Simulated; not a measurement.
# Y3CuSiS7: gradients and densities at the nuclei

Wanted: quadrupolar parameters for every site of Y3CuSiS7, with a sense of how robust they are. The cell is a computed entry of the Materials Project. Planned: a single point, then r2SCAN, then a check of dispersion.

Method: DFT, PBE, plane-wave PAW, default files, scalar-relativistic, as far as a step names no other.

### Step 1. Starting point

The structure is hexagonal, space group P6_3 (No. 173). Conventional cell: a = 9.926 Å, b = 9.926 Å, c = 5.707 Å, α = 90.00°, β = 90.00°, γ = 120.00°. Y (site symmetry 1) is surrounded by 8 S at 2.77 to 3.12 Å and 1 Cu at 3.12 Å. Si (site symmetry 3) is surrounded by 4 S at 2.11 to 2.15 Å. Cu (site symmetry 3) has 3 S at 2.24 Å as nearest neighbours. S (site symmetry 1) has 1 Cu at 2.24 Å and 4 Y at 2.77 to 3.12 Å as nearest neighbours. Around S (site symmetry 1) lie 1 Si at 2.15 Å and 3 Y at 2.80 to 3.00 Å. Around S (site symmetry 3) lie 1 Si at 2.11 Å and 3 Y at 2.98 Å.

Structure file:

```cif
data_structure
_symmetry_space_group_name_H-M 'P 1'
_symmetry_Int_Tables_number 1
_cell_length_a 9.9260
_cell_length_b 9.9260
_cell_length_c 5.7073
_cell_angle_alpha 90.000
_cell_angle_beta 90.000
_cell_angle_gamma 120.000
_cell_volume 486.98
loop_
_atom_site_label
_atom_site_type_symbol
_atom_site_fract_x
_atom_site_fract_y
_atom_site_fract_z
_atom_site_occupancy
Y1 Y 0.35697 0.22883 0.24323 1
Y2 Y 0.64303 0.77117 0.74323 1
Y3 Y 0.87186 0.64303 0.24323 1
Y4 Y 0.22883 0.87186 0.74323 1
Y5 Y 0.12814 0.35697 0.74323 1
Y6 Y 0.77117 0.12814 0.24323 1
Si1 Si 0.33333 0.66667 0.33088 1
Si2 Si 0.66667 0.33333 0.83088 1
Cu1 Cu 0.00000 0.00000 0.20275 1
Cu2 Cu 0.00000 0.00000 0.70275 1
S1 S 0.16410 0.90656 0.21885 1
S2 S 0.52302 0.10713 0.98085 1
S3 S 0.66667 0.33333 0.46071 1
S4 S 0.90656 0.74247 0.71885 1
S5 S 0.89287 0.41588 0.98085 1
S6 S 0.47698 0.89287 0.48085 1
S7 S 0.10713 0.58412 0.48085 1
S8 S 0.09344 0.25753 0.21885 1
S9 S 0.74247 0.83590 0.21885 1
S10 S 0.33333 0.66667 0.96071 1
S11 S 0.41588 0.52302 0.48085 1
S12 S 0.25753 0.16410 0.71885 1
S13 S 0.58412 0.47698 0.98085 1
S14 S 0.83590 0.09344 0.71885 1
```

### Step 2. Gradients at the starting positions

The input, input.yaml:

```yaml
crystal:
  lattice:
    - [9.9260240249, 0.0, 0.0]
    - [-4.9630120124, 8.5961889641, 0.0]
    - [0.0, 0.0, 5.707263]
  atoms:
    - { symbol: "Y", position: [0.35697499, 0.22883099, 0.243228] }
    - { symbol: "Y", position: [0.64302501, 0.77116901, 0.743228] }
    - { symbol: "Y", position: [0.871856, 0.64302501, 0.243228] }
    - { symbol: "Y", position: [0.22883099, 0.871856, 0.743228] }
    - { symbol: "Y", position: [0.128144, 0.35697499, 0.743228] }
    - { symbol: "Y", position: [0.77116901, 0.128144, 0.243228] }
    - { symbol: Si, position: [0.3333333333, 0.6666666667, 0.330881] }
    - { symbol: Si, position: [0.6666666667, 0.3333333333, 0.830881] }
    - { symbol: Cu, position: [0.0, 0.0, 0.202748] }
    - { symbol: Cu, position: [0.0, 0.0, 0.702748] }
    - { symbol: S, position: [0.16409699, 0.90656299, 0.218846] }
    - { symbol: S, position: [0.52301599, 0.10713199, 0.980848] }
    - { symbol: S, position: [0.6666666667, 0.3333333333, 0.460706] }
    - { symbol: S, position: [0.90656299, 0.742466, 0.718846] }
    - { symbol: S, position: [0.89286801, 0.415884, 0.980848] }
    - { symbol: S, position: [0.47698401, 0.89286801, 0.480848] }
    - { symbol: S, position: [0.10713199, 0.584116, 0.480848] }
    - { symbol: S, position: [0.09343701, 0.257534, 0.218846] }
    - { symbol: S, position: [0.742466, 0.83590301, 0.218846] }
    - { symbol: S, position: [0.3333333333, 0.6666666667, 0.960706] }
    - { symbol: S, position: [0.415884, 0.52301599, 0.480848] }
    - { symbol: S, position: [0.257534, 0.16409699, 0.718846] }
    - { symbol: S, position: [0.584116, 0.47698401, 0.980848] }
    - { symbol: S, position: [0.83590301, 0.09343701, 0.718846] }
kpoints:
  mp_grid: { grid: [4, 4, 5] }
scf:
  occupations: { method: fermi_dirac, width: 0.02 }
hamiltonian:
  xc: pbe
  pseudopotentials: { kind: paw }
output:
  forces: true
  stress: true
  populations: true
  efg:
    quadrupole_moments_barn: { Cu: -0.22, S: -0.0694 }
    contact_densities: true
```

Launch:

```bash
$ dft run input.yaml --threads 1 --pin off --max-ram 2560MiB --backend cpu --events-out ev --progress --plain --runs-dir out
```

Standard output:

```text
Warning: RAYON_NUM_THREADS=1 ignored (pool sized by the plan → 1); use --threads N
Y: output.efg is read without spin–orbit coupling, which moves field gradients at and beside such atoms by some per cent and up to a factor of two; PAW files take it under magnetization.noncollinear and magnetization.spin_orbit
Engine: dft, aarch64-unknown-linux-gnu
Pseudopotentials: kind: paw
Pseudopotential: Y, paw, valence charge 11, recommended cutoff 420 eV (normal), Y.paw
Pseudopotential: Si, paw, valence charge 4, recommended cutoff 420 eV (normal), Si.paw
Pseudopotential: Cu, paw, valence charge 19, recommended cutoff 420 eV (normal), Cu.paw
Pseudopotential: S, paw, valence charge 6, recommended cutoff 420 eV (normal), S.paw
Functional definition: PBE
  parameter kappa = 0.804
  parameter beta = 0.06672455060314922
  exchange = pbe_x(kappa = kappa, mu = beta*pi^2/3)
  correlation = pbe_c(beta = beta)
Crystal: 24 atoms, lattice volume = 486.978 Å³
Basis set: ecut = 420 eV, 9559 PW (Γ), exchange–correlation on 144×144×80 points (8 copies of the dense FFT grid, shifted against one another)
Bands: 122, of which v1, the nominal top of the filled ones, is band 98 counted from 1 (97 counted from 0)
Symmetry: 6 space group operations
Space group: P63 (ITA 173), of the structure as read, at distance tolerance 7.9e-5 Å
k-points: 12 of 80 (time reversal used)
Non-local potential: Y, projectors of the file, l = 0: 3, l = 1: 2, l = 2: 2, l = 3: 1
Non-local potential: Si, projectors of the file, l = 0: 2, l = 1: 2, l = 2: 2
Non-local potential: Cu, projectors of the file, l = 0: 3, l = 1: 2, l = 2: 3, l = 3: 1
Non-local potential: S, projectors of the file, l = 0: 2, l = 1: 2, l = 2: 2
PAW form: soft (Blöchl's): semilocal exchange-correlation on the pseudo side does not see the compensation charge
PAW one-centre angular grid: Y, 590 points (default); XC on 64 Gauss nodes
PAW one-centre angular grid: Si, 110 points (default); XC on 64 Gauss nodes
PAW one-centre angular grid: Cu, 590 points (default); XC on 64 Gauss nodes
PAW one-centre angular grid: S, 110 points (default); XC on 64 Gauss nodes
Initial density: superposition of atomic densities (neutral atoms: chi_scale 0, normalization atom), corrected by the library's trained network
Initial wavefunctions: pseudopotential atomic-orbital guess
Functional: x = pbe(κ = 0.804, μ = 0.2195149727645171), c = pbe(β = 0.06672455060314922)
SCF iter   1: F=—  HF=-50279.887945 eV  |F-HF|=—  |Δ(HF+E_count)|=         —  Δρ=2.26e-3  dr2=1.76e-2  ethr=1.77e-3  ⟨swp⟩=7.2  Hψ=6306  notcnv=0  defer=13
preconditioner: auto → Resta (q_TF=auto, 2.344 Å⁻¹)  ε∞=6.5  [insulator: Δε(μ)=1.816 eV  Ē_g=8.207 eV  σ=0.020 eV  W_gap=1.00  n_scr=112 (ndim 8)  ℏωp=19.3 eV  f_vac=0.000  D(μ)=0.00/eV (n_scr^D=0)  ε∞_Penn≈6.5]
SCF iter   2: F=—  HF=-50279.891484 eV  |F-HF|=—  |Δ(HF+E_count)|=   3.54e-3  Δρ=1.23e-3  dr2=6.08e-3  ethr=8.96e-6  ⟨swp⟩=2.2  Hψ=2839  notcnv=0  defer=214
SCF iter   3: F=—  HF=-50279.895368 eV  |F-HF|=—  |Δ(HF+E_count)|=   3.88e-3  Δρ=8.61e-4  dr2=2.27e-3  ethr=3.10e-6  ⟨swp⟩=2.0  Hψ=2464  notcnv=0  defer=214
SCF iter   4: F=—  HF=-50279.895285 eV  |F-HF|=—  |Δ(HF+E_count)|=   8.25e-5  Δρ=2.04e-4  dr2=1.78e-4  ethr=1.16e-6  ⟨swp⟩=2.0  Hψ=2420  notcnv=0  defer=214
SCF iter   5: F=—  HF=-50279.895284 eV  |F-HF|=—  |Δ(HF+E_count)|=   1.34e-6  Δρ=6.04e-5  dr2=2.08e-5  ethr=9.06e-8  ⟨swp⟩=2.0  Hψ=1868  notcnv=0  defer=214
SCF iter   6: F=—  HF=-50279.895022 eV  |F-HF|=—  |Δ(HF+E_count)|=   2.61e-4  Δρ=1.44e-5  dr2=1.21e-6  ethr=1.06e-8  ⟨swp⟩=2.0  Hψ=1868  notcnv=0  defer=214
SCF iter   7: F=—  HF=-50279.895023 eV  |F-HF|=—  |Δ(HF+E_count)|=   5.76e-7  Δρ=6.20e-6  dr2=1.75e-7  ethr=6.15e-10  ⟨swp⟩=2.1  Hψ=1990  notcnv=0  defer=214
SCF iter   8: F=-50279.895023 eV  HF=-50279.895023 eV  |F-HF|=2.87e-9  |Δ(HF+E_count)|=   1.84e-8  Δρ=7.10e-7  dr2=3.73e-9  ethr=5.10e-11  ⟨swp⟩=10.2  Hψ=6238  notcnv=0
SCF 1 converged in 8 iterations: F = -50279.895023 eV  dr2 = 3.73e-9
SCF converged after 8 iterations
Free energy (F): -50279.895023 eV
Harris-Foulkes:  -50279.895023 eV  (|F-HF|=2.87e-9)
Internal energy: -50279.895023 eV  (E = F + TS)
E sigma→0 (E₀):  -50279.895023 eV
Fermi energy:    9.226958 eV
--- Per-component energies (eV) ---
  E_band       = -1570.569360
  E_kinetic    = 4018.347904
  E_local      = -20674.733098  (includes V_loc(G=0)·N_el)
  E_nonlocal   = 1528.773248
  E_hartree    = 8811.835759
  E_xc         = -2702.622427
  E_vxc        = -2761.355540  (∫ρ·V_xc dr)
  E_paw        = -29711.873767  (= ΣΔE_a)
  E_vpaw       = -1305.277857  (= ΣTr[D̂ρ^β])
  E_aug_tail   = 0.000612  (compensation charges beyond the density's cutoff)
  E_ewald      = -11549.623255
  E_smearing   = -0.000000  (= −TS)
  E_closure    = 0.000000  (closes the sum)
  Σ components = -50279.895023   (vs F -50279.895023, Δ=0.00e0)
--- Forces (eV/Å), atoms counted from 1 ---
  atom   1  Y     -0.01391003    -0.00278507    -0.00698921
  atom   2  Y      0.01391003     0.00278507    -0.00698921
  atom   3  Y      0.00454307     0.01343897    -0.00698921
  atom   4  Y     -0.00936695     0.01065390    -0.00698921
  atom   5  Y     -0.00454307    -0.01343897    -0.00698921
  atom   6  Y      0.00936695    -0.01065390    -0.00698921
  atom   7  Si     0.00000000     0.00000000     0.01041138
  atom   8  Si    -0.00000000    -0.00000000     0.01041138
  atom   9  Cu    -0.00000000    -0.00000000     0.01438486
  atom  10  Cu     0.00000000     0.00000000     0.01438486
  atom  11  S     -0.01955119     0.00654631    -0.03113947
  atom  12  S     -0.01111431    -0.02915018     0.04421680
  atom  13  S     -0.00000000    -0.00000000    -0.04306351
  atom  14  S     -0.00410632     0.02020498    -0.03113947
  atom  15  S      0.03080195     0.00494982     0.04421680
  atom  16  S      0.01111431     0.02915018     0.04421680
  atom  17  S     -0.03080195    -0.00494982     0.04421680
  atom  18  S      0.00410632    -0.02020498    -0.03113947
  atom  19  S      0.01544487     0.01365867    -0.03113947
  atom  20  S      0.00000000     0.00000000    -0.04306351
  atom  21  S      0.01968765    -0.02420036     0.04421680
  atom  22  S     -0.01544487    -0.01365867    -0.03113947
  atom  23  S     -0.01968765     0.02420036     0.04421680
  atom  24  S      0.01955119    -0.00654631    -0.03113947
  max |Σ_I F_I| component: 5.78e-6 eV/Å
--- Stress (GPa, compression-positive) ---
       -0.266095      -0.000000       0.000000
        0.000000      -0.266095      -0.000000
        0.000000       0.000000      -0.178472
  P = ⅓ Tr σ = -0.2369 GPa (-2.369 kbar)
--- PAW observables at the nuclei: V_zz in 10²¹ V/m², potentials from the cell's mean, atoms counted from 1 ---
  atom   1  Y  V_zz =    -5.102061   η = 0.7942   by run symmetry: allowed
            electrostatic potential = -5713.156065 V   contact ρ = 443887.952503 e/Å³
  atom   2  Y  V_zz =    -5.102061   η = 0.7942   by run symmetry: allowed
            electrostatic potential = -5713.156065 V   contact ρ = 443887.952503 e/Å³
  atom   3  Y  V_zz =    -5.102061   η = 0.7942   by run symmetry: allowed
            electrostatic potential = -5713.156065 V   contact ρ = 443887.952500 e/Å³
  atom   4  Y  V_zz =    -5.102061   η = 0.7942   by run symmetry: allowed
            electrostatic potential = -5713.156065 V   contact ρ = 443887.952502 e/Å³
  atom   5  Y  V_zz =    -5.102061   η = 0.7942   by run symmetry: allowed
            electrostatic potential = -5713.156065 V   contact ρ = 443887.952500 e/Å³
  atom   6  Y  V_zz =    -5.102061   η = 0.7942   by run symmetry: allowed
            electrostatic potential = -5713.156065 V   contact ρ = 443887.952502 e/Å³
  atom   7  Si V_zz =    -0.929703   η = 0.0000   by run symmetry: allowed
            electrostatic potential = -1359.177679 V   contact ρ = 12808.813388 e/Å³
  atom   8  Si V_zz =    -0.929703   η = 0.0000   by run symmetry: allowed
            electrostatic potential = -1359.177679 V   contact ρ = 12808.813388 e/Å³
  atom   9  Cu V_zz =    +7.118017   η = 0.0000   by run symmetry: allowed   C_q = -37.8648 MHz
            electrostatic potential = -3755.748202 V   contact ρ = 147557.833173 e/Å³
  atom  10  Cu V_zz =    +7.118017   η = 0.0000   by run symmetry: allowed   C_q = -37.8648 MHz
            electrostatic potential = -3755.748202 V   contact ρ = 147557.833173 e/Å³
  atom  11  S  V_zz =    +2.546320   η = 0.9519   by run symmetry: allowed   C_q = -4.2729 MHz
            electrostatic potential = -1635.351674 V   contact ρ = 19765.786192 e/Å³
  atom  12  S  V_zz =    +9.624522   η = 0.1674   by run symmetry: allowed   C_q = -16.1508 MHz
            electrostatic potential = -1635.279732 V   contact ρ = 19766.831512 e/Å³
  atom  13  S  V_zz =    +9.573035   η = 0.0000   by run symmetry: allowed   C_q = -16.0644 MHz
            electrostatic potential = -1635.187215 V   contact ρ = 19766.550237 e/Å³
  atom  14  S  V_zz =    +2.546320   η = 0.9519   by run symmetry: allowed   C_q = -4.2729 MHz
            electrostatic potential = -1635.351674 V   contact ρ = 19765.786193 e/Å³
  atom  15  S  V_zz =    +9.624522   η = 0.1674   by run symmetry: allowed   C_q = -16.1508 MHz
            electrostatic potential = -1635.279732 V   contact ρ = 19766.831512 e/Å³
  atom  16  S  V_zz =    +9.624522   η = 0.1674   by run symmetry: allowed   C_q = -16.1508 MHz
            electrostatic potential = -1635.279732 V   contact ρ = 19766.831512 e/Å³
  atom  17  S  V_zz =    +9.624522   η = 0.1674   by run symmetry: allowed   C_q = -16.1508 MHz
            electrostatic potential = -1635.279732 V   contact ρ = 19766.831512 e/Å³
  atom  18  S  V_zz =    +2.546320   η = 0.9519   by run symmetry: allowed   C_q = -4.2729 MHz
            electrostatic potential = -1635.351674 V   contact ρ = 19765.786193 e/Å³
  atom  19  S  V_zz =    +2.546320   η = 0.9519   by run symmetry: allowed   C_q = -4.2729 MHz
            electrostatic potential = -1635.351674 V   contact ρ = 19765.786193 e/Å³
  atom  20  S  V_zz =    +9.573035   η = 0.0000   by run symmetry: allowed   C_q = -16.0644 MHz
            electrostatic potential = -1635.187215 V   contact ρ = 19766.550237 e/Å³
  atom  21  S  V_zz =    +9.624522   η = 0.1674   by run symmetry: allowed   C_q = -16.1508 MHz
            electrostatic potential = -1635.279732 V   contact ρ = 19766.831512 e/Å³
  atom  22  S  V_zz =    +2.546320   η = 0.9519   by run symmetry: allowed   C_q = -4.2729 MHz
            electrostatic potential = -1635.351674 V   contact ρ = 19765.786193 e/Å³
  atom  23  S  V_zz =    +9.624522   η = 0.1674   by run symmetry: allowed   C_q = -16.1508 MHz
            electrostatic potential = -1635.279732 V   contact ρ = 19766.831512 e/Å³
  atom  24  S  V_zz =    +2.546320   η = 0.9519   by run symmetry: allowed   C_q = -4.2729 MHz
            electrostatic potential = -1635.351674 V   contact ρ = 19765.786192 e/Å³
--- Band table (eV; the first three rows and the last of 12) ---
  k-point 0: bands = ["-103.2332", "-103.2324", "-60.6583", "-60.6583", "-60.6572", "-60.6572", "-60.5484", "-60.5343", "-34.0137", "-34.0116", "-34.0116", "-34.0089", "-34.0089", "-34.0080", "-14.0539", "-14.0460", "-14.0460", "-14.0377", "-14.0268", "-14.0268", "-14.0194", "-14.0050", "-14.0050", "-13.9981", "-13.9893", "-13.9893", "-13.9852", "-13.9673", "-13.9673", "-13.9591", "-13.9591", "-13.9512", "-5.6977", "-5.3222", "-4.0334", "-4.0334", "-4.0309", "-3.8600", "-3.8600", "-3.7038", "-3.6415", "-3.4458", "-3.4458", "-3.3861", "-3.2972", "-3.2972", "1.3479", "1.6871", "2.9375", "3.3493", "3.6974", "3.6974", "4.0293", "4.0293", "4.0459", "4.3605", "4.5703", "4.5703", "4.5765", "4.6878", "4.6878", "4.8985", "4.8985", "5.1277", "5.1534", "5.1534", "5.2705", "5.2705", "5.7906", "5.7906", "5.9585", "5.9595", "5.9595", "5.9616", "5.9616", "6.0049", "6.2914", "6.4344", "6.4344", "6.4468", "6.4468", "6.5481", "6.7896", "6.7896", "6.8978", "6.9185", "6.9185", "7.2238", "7.2238", "7.2315", "7.2315", "7.4104", "7.8179", "7.8949", "7.8949", "7.8965", "8.2373", "8.2373", "10.6733", "10.7190", "10.7190", "11.1136", "11.3120", "11.3975", "11.3975", "11.5852", "11.5852", "11.6869", "11.7258", "12.0900", "12.1384", "12.1384", "12.3171", "12.3310", "12.3310", "12.4334", "12.4334", "12.6212", "12.6212", "12.7769", "12.8364", "12.8433"]
[... 3 lines left out ...]
--- Löwdin populations: 24 sites ---
  site symbol       q [e]
     0      Y     10.2715
     1      Y     10.2715
     2      Y     10.2715
     3      Y     10.2715
     4      Y     10.2715
     5      Y     10.2715
     6     Si      3.2913
     7     Si      3.2913
     8     Cu     18.3945
     9     Cu     18.3945
    10      S      6.4923
    11      S      6.3411
    12      S      6.3809
    13      S      6.4923
    14      S      6.3411
    15      S      6.3411
    16      S      6.3411
    17      S      6.4923
    18      S      6.4923
    19      S      6.3809
    20      S      6.3411
    21      S      6.4923
    22      S      6.3411
    23      S      6.4923
  spilling = 0.006311 (of n_electrons = 196.000000)
```

Wall time 2.1 min (1 thread of Arm Neoverse V1, shared host); peak memory 1 GiB.

The run ends with gap on the mesh 1.82 eV, largest force 0.054 eV/Å, pressure -0.2 GPa.

Site by site (atoms counted from 1):

| site | atoms | first shell | V_zz (10²¹ V/m²) | η | C_Q (MHz) |
| --- | --- | --- | --- | --- | --- |
| Y | 1, 2, 3, 4, … | 8 S at 2.77–3.12 Å; also 1 Cu at 3.12 Å | -5.10 | 0.79 | – |
| Si | 7, 8 | 4 S at 2.11–2.15 Å | -0.93 | 0.00 | – |
| Cu | 9, 10 | 3 S at 2.24 Å | 7.12 | 0.00 | -37.9 (⁶³Cu) |
| S11 | 11, 14, 18, 19, … | 1 Cu at 2.24 Å; also 4 Y at 2.77–3.12 Å | 2.55 | 0.95 | -4.27 (³³S) |
| S12 | 12, 15, 16, 17, … | 1 Si at 2.15 Å; also 3 Y at 2.80–3.00 Å | 9.62 | 0.17 | -16.2 (³³S) |
| S13 | 13, 20 | 1 Si at 2.11 Å; also 3 Y at 2.98 Å | 9.57 | 0.00 | -16.1 (³³S) |

C_Q = eQV_zz/h, which is 24.18 MHz for Q = 1 b and V_zz = 10²¹ V/m²; η = (V_xx − V_yy)/V_zz. Q values from Pyykkö, Mol. Phys. 116, 1328 (2018). A dash under C_Q marks elements without a common quadrupolar isotope.

Direction of the V_zz axis (Cartesian unit vector):

| site | atom | x | y | z |
| --- | --- | --- | --- | --- |
| Y | 1 | 0.75 | 0.52 | -0.41 |
| Si | 7 | 0.00 | 0.00 | 1.00 |
| Cu | 9 | 0.00 | 0.00 | 1.00 |
| S12 | 12 | 0.15 | 0.90 | -0.42 |
| S13 | 13 | 0.00 | 0.00 | 1.00 |

[end of part 1 of 3]
